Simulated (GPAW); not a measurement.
# HgTe (Coloradoite) (F-43m) in GPAW: further runs

One crystal, HgTe (Coloradoite), is run at these levels: mBEEF, PBE, PBE+D3; tasks: equation of state.

All numbers are computed with GPAW 26.7.0; they aren't measurements. Logs are shortened: lines on timing, memory, paths and dates and some standing lists are left out, and cuts for length are marked. The log counts tension as positive stress, the text compression.

## Step 1: The structure

Symmetry: F-43m, No. 216, cubic system. The conventional cell has a = 6.429 Å, b = 6.429 Å, c = 6.429 Å, α = 90.00°, β = 90.00°, γ = 90.00°. Hg (site symmetry -43m) has 4 Te at 2.78 Å as nearest neighbours. Te (site symmetry -43m) is surrounded by 4 Hg at 2.78 Å.

## Step 2: Equation of state, mBEEF

Input file run.py:

```python
from ase.eos import EquationOfState
from ase.io import Trajectory, read
from ase.units import GPa
from gpaw import GPAW, PW

atoms = read('HgTe.cif')

traj = Trajectory('eos.traj', 'w')
volumes, energies = [], []
for x in [0.94, 0.96, 0.98, 1.0, 1.02, 1.04, 1.06]:
    a = atoms.copy()
    a.set_cell(atoms.cell * x**(1 / 3), scale_atoms=True)
    calc = GPAW(mode=PW(600),
                xc='mBEEF',
                kpts={'size': (6, 6, 6), 'gamma': True},
                occupations={'name': 'fermi-dirac', 'width': 0.05},
                nbands=18,
                convergence={'density': 1e-05, 'energy': 1e-05},
                maxiter=150,
                txt=f'eos-{x:.2f}.txt')
    a.calc = calc
    energies.append(a.get_potential_energy(force_consistent=True))
    volumes.append(a.get_volume())
    p = -a.get_stress()[:3].mean() / GPa
    calc.write(f'eos-{x:.2f}.gpw')
    traj.write(a)
    print(f'{x:.2f} {volumes[-1]:10.4f} A^3 {energies[-1]:14.6f} eV {p:9.3f} GPa', flush=True)

v0, e0, B = EquationOfState(volumes, energies, eos='birchmurnaghan').fit()
print(f'V0 = {v0:.4f} A^3, E0 = {e0:.6f} eV, B0 = {B / GPa:.2f} GPa')
```

Input file HgTe.cif:

```cif
data_HgTe
_cell_length_a 4.54598950
_cell_length_b 4.54598950
_cell_length_c 4.54598950
_cell_angle_alpha 60.00000000
_cell_angle_beta 60.00000000
_cell_angle_gamma 60.00000000
_space_group_name_H-M_alt 'P1'
_space_group_name_Hall 'P 1'
_space_group_IT_number 1
loop_
_space_group_symop_operation_xyz
'x,y,z'
loop_
_atom_site_label
_atom_site_type_symbol
_atom_site_symmetry_multiplicity
_atom_site_Wyckoff_symbol
_atom_site_fract_x
_atom_site_fract_y
_atom_site_fract_z
_atom_site_occupancy
Hg1 Hg 1 a 0.0000000000 0.0000000000 0.0000000000 1
Te1 Te 1 a 0.7500000000 0.7500000000 0.7500000000 1
```

Potentials or basis: GPAW PAW data sets (gpaw-data 1.2.1), pw.

The run is started by

```console
$ OMP_NUM_THREADS=1 python run.py
```

The log of the run:

```text
__  _  _
 | _ |_)|_||  |
 |__||  | ||/\| - 26.7.0

Input parameters:
  mode=PW(ecut=600.0),
  convergence={'density': 1e-05, 'energy': 1e-05},
  kpts=MonkhorstPack(size=(6, 6, 6), gamma=True),
  maxiter=150,
  nbands=18,
  occupations=Occupations(name='fermi-dirac', width=0.05),
  xc=XC(name='mBEEF')

Diagonalizing LCAO Hamiltonian
Converting LCAO to pw mode

                          Te

       Hg

Atoms  # Å, Bohr magnetons
|   | symbol |        x |        y |        z |    initial magnetic moments |
|---|--------|----------|----------|----------|-----------------------------|
| 0 |     Hg | 0.000000 | 0.000000 | 0.000000 | ( 0.0000,  0.0000,  0.0000) |
| 1 |     Te | 6.726825 | 3.883734 | 2.746215 | ( 0.0000,  0.0000,  0.0000) |

Unit cell  # Å
| periodic |        x |        y |        z |  lengths |    angles |
|----------|----------|----------|----------|----------|-----------|
|      yes | 4.484550 | 0.000000 | 0.000000 | 4.484550 | 60.000000 |
|      yes | 2.242275 | 3.883734 | 0.000000 | 4.484550 | 60.000000 |
|      yes | 2.242275 | 1.294578 | 3.661619 | 4.484550 | 60.000000 |

Number of symmetries: 24
Symmetry operations  # r_c * U_cc + t_c -> r_c
|    | kind |            matrix            |
|----|------|------------------------------|
|  0 |  E   |  1, 0, 0,  0, 1, 0,  0, 0, 1 |
|  1 |  σ   |  1, 0, 0,  0, 0, 1,  0, 1, 0 |
|  2 |  σ   |  1, 0,-1,  0, 1,-1,  0, 0,-1 |
|  3 |  C3  |  1, 0,-1,  0, 0,-1,  0, 1,-1 |
|  4 |  C3  |  1,-1, 0,  0,-1, 1,  0,-1, 0 |
|  5 |  σ   |  1,-1, 0,  0,-1, 0,  0,-1, 1 |
|  6 |  σ   |  0, 1, 0,  1, 0, 0,  0, 0, 1 |
|  7 |  C3  |  0, 1, 0,  0, 0, 1,  1, 0, 0 |
|  8 |  C2  |  0, 1,-1,  1, 0,-1,  0, 0,-1 |
|  9 |  S4  |  0, 1,-1,  0, 0,-1,  1, 0,-1 |
| 10 |  C3  |  0, 0, 1,  1, 0, 0,  0, 1, 0 |
| 11 |  σ   |  0, 0, 1,  0, 1, 0,  1, 0, 0 |
| 12 |  S4  |  0, 0,-1,  1, 0,-1,  0, 1,-1 |
| 13 |  C3  |  0, 0,-1,  0, 1,-1,  1, 0,-1 |
| 14 |  S4  |  0,-1, 1,  1,-1, 0,  0,-1, 0 |
| 15 |  C2  |  0,-1, 1,  0,-1, 0,  1,-1, 0 |
| 16 |  C3  |  0,-1, 0,  1,-1, 0,  0,-1, 1 |
| 17 |  S4  |  0,-1, 0,  0,-1, 1,  1,-1, 0 |
| 18 |  S4  | -1, 1, 0, -1, 0, 1, -1, 0, 0 |
| 19 |  C3  | -1, 1, 0, -1, 0, 0, -1, 0, 1 |
| 20 |  C3  | -1, 0, 1, -1, 1, 0, -1, 0, 0 |
| 21 |  S4  | -1, 0, 1, -1, 0, 0, -1, 1, 0 |
| 22 |  σ   | -1, 0, 0, -1, 1, 0, -1, 0, 1 |
| 23 |  C2  | -1, 0, 0, -1, 0, 1, -1, 1, 0 |

BZ-sampling:
  Number of BZ points: 216
  Number of IBZ points: 16

  Monkhorst-Pack size: [6, 6, 6]
  Monkhorst-Pack shift: [0.08333333333333333, 0.08333333333333333, 0.08333333333333333]

K-points  # in reciprocal-cell coordinates
|     |                                coordinates |     weight |
|-----|--------------------------------------------|------------|
|   0 | (  0.00000000,   0.00000000,   0.00000000) | 0.00462963 |
|   1 | (  0.16666667,   0.16666667,   0.00000000) | 0.02777778 |
|   2 | (  0.16666667,   0.16666667,   0.16666667) | 0.03703704 |
|   3 | (  0.33333333,   0.16666667,   0.16666667) | 0.05555556 |
|   4 | (  0.33333333,   0.33333333,  -0.33333333) | 0.05555556 |
|   5 | (  0.33333333,   0.33333333,   0.00000000) | 0.02777778 |
|   6 | (  0.33333333,   0.33333333,   0.16666667) | 0.11111111 |
|   7 | (  0.33333333,   0.33333333,   0.33333333) | 0.03703704 |
|   8 | (  0.50000000,   0.33333333,  -0.33333333) | 0.11111111 |
|   9 | (  0.50000000,   0.33333333,  -0.16666667) | 0.05555556 |
| ... |                                            |            |
|  15 | (  0.50000000,   0.50000000,   0.50000000) | 0.01851852 |

Plane wave coefficients: 2158
Cutoff: 600.0 eV

Spin-components: 1 (collinear spins)
Bands:           18
Projectors:      11
Spin-degeneracy: 2
Datatype:        complex128

Parallelization:
  kpt:    1
  domain: 1
  band:   1

Density:
  Valence electrons: 24.0
  Components: 1
  Grid points: [27 27 27]
  Charge: 0.0  # |e|

Potential:
  Grid points: [27 27 27]

species:
  Hg:
    name:    Mercury
    Z:       80.0
    valence: 18
    core:    62
    charge:  0.0  # [|e|]
    compensation charges:
      type: gauss
      rc: 0.41  # [Å]
      lmax: 2
    cutoffs:
      filter: 2.17  # [Å]
      core: 2.06  # [Å]
    projectors
    | kind |    occ | energy [eV] | rcut [Å] |
    |------|--------|-------------|----------|
    |   6s |  2.000 |      -6.783 |    1.307 |
    |   5p |  6.000 |     -66.572 |    1.291 |
    |   6p |  0.000 |      -1.056 |    1.291 |
    |   5d | 10.000 |      -9.891 |    1.302 |
    |    s |        |      20.429 |    1.307 |
    |    d |        |      17.320 |    1.302 |

    Using partial waves for Hg as LCAO basis

  Te:
    name:    Tellurium
    Z:       52.0
    valence: 6
    core:    46
    charge:  0.0  # [|e|]
    compensation charges:
      type: gauss
      rc: 0.36  # [Å]
      lmax: 2
    cutoffs:
      filter: 2.09  # [Å]
      core: 3.17  # [Å]
    projectors
    | kind |    occ | energy [eV] | rcut [Å] |
    |------|--------|-------------|----------|
    |   5s |  2.000 |     -15.089 |    1.180 |
    |   5p |  4.000 |      -5.955 |    1.196 |
    |    s |        |      12.123 |    1.180 |
    |    p |        |      21.256 |    1.196 |
    |    d |        |       0.000 |    1.238 |

    Using partial waves for Te as LCAO basis

Reference energy: -717946.462161  # eV

eigensolver:
  PPCG
  Converge bands: occupied
  niter=2

density mixing:
  MSR1-Mixer
  Pratt-step length: 0.05
  Maximum mixing coefficient: 0.75
  Old densities: 10
  SVD Regularization: 0.005
  Good broyden scale: 1.0
  Trust region scale: 1.0
  Backstep threshold: 4.0
  History deletion threshold: 6.0
  Fourier metric: weight=20.0, sigma=0.015

occupation numbers:
  Fermi-Dirac:
    width: 0.0500  # eV

poisson solver:
  ecut: 4800.0  # eV

xc functional:
  name: mBEEF with 2 nearest neighbor stencil

convergence criteria:
- Maximum integral of absolute [dens]ity change: 1e-05 electrons / valence electron
- Maximum [total energy] change in last 3 cyles: 1e-05 eV / valence electron
- Maximum integral of absolute [eigenst]ate change: 4e-08 eV^2 / valence electron
maximum number of iterations: 150

SCF iterations
|iter     | |      energy | eigst |  dens |
|---------|-|-------------|-------|-------|
|iter:   1| | -471.338050 | -0.02 |       |
|iter:   2| | -459.597065 | -0.85 | -1.43 |
|iter:   3| | -459.586386 | -2.29 | -1.46 |
|iter:   4| | -459.538478 | -2.28 | -1.55 |
|iter:   5| | -459.544770 | -2.56 | -1.78 |
|iter:   6| | -459.556879 | -2.60 | -2.04 |
|iter:   7| | -459.557655 | -4.00 | -3.03 |
|iter:   8| | -459.557952 | -4.23 | -3.14 |
|iter:   9| | -459.557901 | -5.80 | -2.98 |
|iter:  10| | -459.557836c| -5.90 | -3.08 |
|iter:  11| | -459.557801c| -6.09 | -3.26 |
|iter:  12| | -459.557797c| -6.27 | -3.71 |
|iter:  13| | -459.557797c| -7.61c| -4.85 |
|iter:  14| | -459.557797c| -7.93c| -5.23c|

Converged in 14 steps
Energy contributions relative to reference atoms: (reference = -717946.462161)

Energy contributions:
  Kinetic:          76.257577
  Coulomb:         -67.251159
  Zero:             -2.353906
  External:          0.000000
  Xc:             -466.209850
  Entropy:          -0.000919
  Spinorbit:         0.000000
  ----------------------------
  Free energy:    -459.558257
  Extrapolated:   -459.557797

dipole moment: (-24.012075, -13.863378, -9.802888)  # |e|*Ang

Fermi level: 4.805
Eigenvalues  # (at kpt = [0.000, 0.000, 0.000])
| band index |      eig [eV] | occ [0-2] |
|------------|---------------|-----------|
|          0 |       -60.129 |     2.000 |
|        ... |               |           |
|          5 |        -3.321 |     2.000 |
|          6 |        -3.321 |     2.000 |
|          7 |        -2.735 |     2.000 |
|          8 |        -2.735 |     2.000 |
|          9 |         4.356 |     2.000 |
|         10 |         4.770 |     1.340 |
|         11 |         4.770 |     1.340 |
|         12 |         4.770 |     1.340 |
|         13 |         8.994 |     0.000 |
|         14 |         8.994 |     0.000 |
|         15 |         8.994 |     0.000 |
|         16 |        11.953 |     0.000 |
|         17 |        14.808 |     0.000 |

No gap
No difference between direct/indirect transitions

Stress tensor  # eV/Ang^3
|         x |         y |         z |
|-----------|-----------|-----------|
| -0.025869 | -0.000000 |  0.000000 |
|  0.000000 | -0.025869 |  0.000000 |
|  0.000000 |  0.000000 | -0.025869 |

# Writing to eos-0.96.gpw (mode='')
```

It took 7.9 min on 1 thread of Arm Neoverse V1, shared host; peak memory 1 GiB.

What came out:

- Equilibrium volume: 34.76 Å³/atom (rough: see the caveat)
- Bulk modulus: 39 GPa (rough)

Energy against volume, from the lowest point:
| volume (Å³/atom) | energy (meV/atom) |
| --- | --- |
| 31.223 | 53.99 |
| 31.887 | 34.03 |
| 32.551 | 19.21 |
| 33.215 | 8.91 |
| 33.880 | 2.67 |
| 34.544 | 0.00 |
| 35.208 | 0.54 |

Caveat: the PAW data sets were made with another functional, which shifts forces and pressure a little. The run has no spin-orbit coupling, so splittings on Hg, Te are missing.

(Continued in part 2 of 2.)
